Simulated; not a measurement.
## CdO: levels along high-symmetry lines

```yaml
crystal:
  lattice:
    - [0.00000, 2.34815, 2.34815]
    - [2.34815, 0.00000, 2.34815]
    - [2.34815, 2.34815, 0.00000]
  atoms:
    - { symbol: Cd, position: [0.00000, 0.00000, 0.00000] }
    - { symbol: O, position: [0.50000, 0.50000, 0.50000] }
```

Atoms are numbered in the order listed.

The geometry is COD entry 9006671, unchecked; take it as a test cell.

Computed with DFT, r2SCAN, all-electron LAPW, scalar-relativistic.

Sampling and basis: a Γ-centred 11×11×11 k mesh, Fermi–Dirac smearing of 0.01 eV, basis error target 0.5 meV/atom, no spin polarisation.

Points in fractions of the reciprocal vectors of this cell: Γ (0, 0, 0), X (0.5, 0, 0.5), U (0.625, 0.25, 0.625), K (0.375, 0.375, 0.75), L (0.5, 0.5, 0.5), W (0.5, 0.25, 0.75). The path joins them by straight lines in the order Γ–X–U–K–Γ–L–W–X; legs that retrace an earlier one aren't tabulated. Energies are in eV from the top of the valence band.

**Question.** Metal or insulator at this level of theory?

**Answer.** An insulator or semiconductor: gap 0.12 eV, indirect from L (0.5, 0.5, 0.5) to Γ (so small a gap may close at points that the mesh and path miss).

**Question.** Tabulate bands 17 to 21, counted from the lowest band of the run, along the path.

**Answer.** 
| k (1/Å) | point | band 17 | band 18 | band 19 | band 20 | band 21 |
| --- | --- | --- | --- | --- | --- | --- |
| 0.00 | Γ | -1.38 | -1.38 | -1.38 | 0.12 | 15.21 |
| 0.27 |  | -2.01 | -1.41 | -1.41 | 1.36 | 14.34 |
| 0.54 |  | -2.56 | -1.55 | -1.55 | 3.28 | 13.19 |
| 0.80 |  | -3.01 | -1.83 | -1.83 | 4.68 | 10.44 |
| 1.07 |  | -3.70 | -2.18 | -2.18 | 4.85 | 9.39 |
| 1.34 | X | -4.32 | -2.34 | -2.34 | 4.63 | 9.30 |
| 1.43 |  | -4.27 | -2.37 | -2.28 | 4.71 | 9.31 |
| 1.53 |  | -4.13 | -2.46 | -2.13 | 4.93 | 9.31 |
| 1.62 |  | -3.93 | -2.59 | -1.89 | 5.27 | 9.32 |
| 1.72 |  | -3.68 | -2.73 | -1.59 | 5.70 | 9.34 |
| 1.81 | U | -3.42 | -2.87 | -1.28 | 6.18 | 9.33 |
| 1.97 |  | -3.33 | -2.80 | -1.23 | 6.54 | 8.92 |
| 2.14 |  | -3.33 | -2.61 | -1.32 | 6.90 | 8.65 |
| 2.30 |  | -3.33 | -2.61 | -1.32 | 6.90 | 8.65 |
| 2.47 |  | -3.33 | -2.80 | -1.23 | 6.54 | 8.92 |
| 2.63 | K | -3.42 | -2.87 | -1.28 | 6.18 | 9.33 |
| 2.91 |  | -3.19 | -2.60 | -0.41 | 7.06 | 8.08 |
| 3.20 |  | -3.30 | -1.95 | -0.08 | 5.18 | 10.04 |
| 3.48 |  | -3.08 | -1.57 | -0.43 | 3.27 | 11.93 |
| 3.77 |  | -2.29 | -1.42 | -1.07 | 1.39 | 13.93 |
| 4.05 | Γ | -1.38 | -1.38 | -1.38 | 0.12 | 15.21 |
| 4.28 |  | -2.15 | -1.24 | -1.24 | 1.04 | 14.19 |
| 4.51 |  | -3.07 | -0.88 | -0.88 | 2.46 | 12.01 |
| 4.74 |  | -3.62 | -0.46 | -0.46 | 3.77 | 9.98 |
| 4.98 |  | -3.80 | -0.13 | -0.13 | 4.72 | 8.58 |
| 5.21 | L | -3.83 | 0.00 | 0.00 | 5.07 | 8.07 |
| 5.40 |  | -3.81 | -0.35 | -0.10 | 5.47 | 7.96 |
| 5.59 |  | -3.73 | -1.14 | -0.40 | 6.44 | 7.65 |
| 5.78 |  | -3.55 | -2.01 | -0.89 | 7.24 | 7.66 |
| 5.96 |  | -3.25 | -2.73 | -1.48 | 6.88 | 8.91 |
| 6.15 | W | -3.01 | -3.01 | -1.83 | 6.75 | 9.66 |
| 6.29 |  | -3.32 | -2.76 | -1.87 | 6.46 | 9.47 |
| 6.42 |  | -3.66 | -2.57 | -1.97 | 5.84 | 9.37 |
| 6.56 |  | -3.97 | -2.44 | -2.13 | 5.22 | 9.32 |
| 6.69 |  | -4.22 | -2.36 | -2.28 | 4.78 | 9.31 |
| 6.82 | X | -4.32 | -2.34 | -2.34 | 4.63 | 9.30 |

Kohn–Sham gaps of semilocal functionals usually fall short of measured ones.

Time and hardware: the run behind this (2 atoms in its input) took 21 s of wall time on one thread (processor not recorded). The program was a development build.
